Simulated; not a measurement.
TlCl (Fm-3m) from a database of computed structures, relaxed with r2SCAN+rVV10, was run under altered settings. All numbers are computed, without spin polarisation but where a row says otherwise.

```yaml
crystal:
  lattice:
    - [0.00000, 3.17998, 3.17998]
    - [3.17998, 0.00000, 3.17998]
    - [3.17998, 3.17998, 0.00000]
  atoms:
    - { symbol: Tl, position: [0.00000, 0.00000, 0.00000] }
    - { symbol: Cl, position: [0.50000, 0.50000, 0.50000] }
```

The base run's other keys:
```yaml
kpoints:
  mp_grid: { grid: [4, 4, 4] }
hamiltonian:
  xc: hse06
scf:
  occupations: { method: fixed }
  n_extra_bands: 4
```

It takes 11 iterations with 1243 plane waves at 420 eV and 8 k points, and leaves a mean stress of +1.68 GPa. The gap over this mesh is 3.015 eV. It ran on 4 threads of Arm Neoverse N1, on a shared host.

Outcomes, with energy and stress as changes against the base:

| setting | outcome | ΔF (meV/atom) | Δ mean stress (GPa) | gap on the mesh (eV) | iterations | wall time |
| --- | --- | --- | --- | --- | --- | --- |
| hamiltonian.xc: lc_wpbe | converged | – | -0.2 | 7.423 | 12 | 14 s |
| hamiltonian.xc: hf | converged | – | +4.2 | 8.089 | 17 | 12 s |
| hamiltonian.xc: hiss | refused | – | – | – | – | 3.5 s |
| scf.convergence.dr2_threshold: 1e-12 | converged | 0.0 | 0.0 | 3.015 | 14 | 9.3 s |

A dash marks a value that wasn't obtained or can't be compared. Stress is positive in compression. The base took 9.3 s.

- hamiltonian.xc: lc_wpbe. The mean stress moves by -0.2 GPa and the gap on the mesh by +4.408 eV (to 7.423). It's another functional on the same cell, so totals aren't comparable.
- hamiltonian.xc: hf. The mean stress moves by +4.2 GPa and the gap on the mesh by +5.074 eV (to 8.089). It's another functional on the same cell, so totals aren't comparable.
- hamiltonian.xc: hiss. The program doesn't start. Error: inconsistent input (scf.exx.singularity, hamiltonian.xc): left to auto with a screened hybrid — auto would keep the own limit of the kernel of several ranges that all end (none), and with it the interaction's periodic images, which move energies and levels by what the mesh and the cell leave; type `singularity […]

Within 1 meV an atom, 0.1 GPa and 0.005 eV of the base stay: scf.convergence.dr2_threshold: 1e-12.

Spin-orbit coupling is left out; in compounds of Pb, Bi, Tl or Hg it can lower a gap by up to about 1 eV, split its edges or invert the bands.

The stress of a hybrid is loosely converged in these runs.

The meshes of the hybrids are coarse, so their gaps aren't converged to the digits shown.
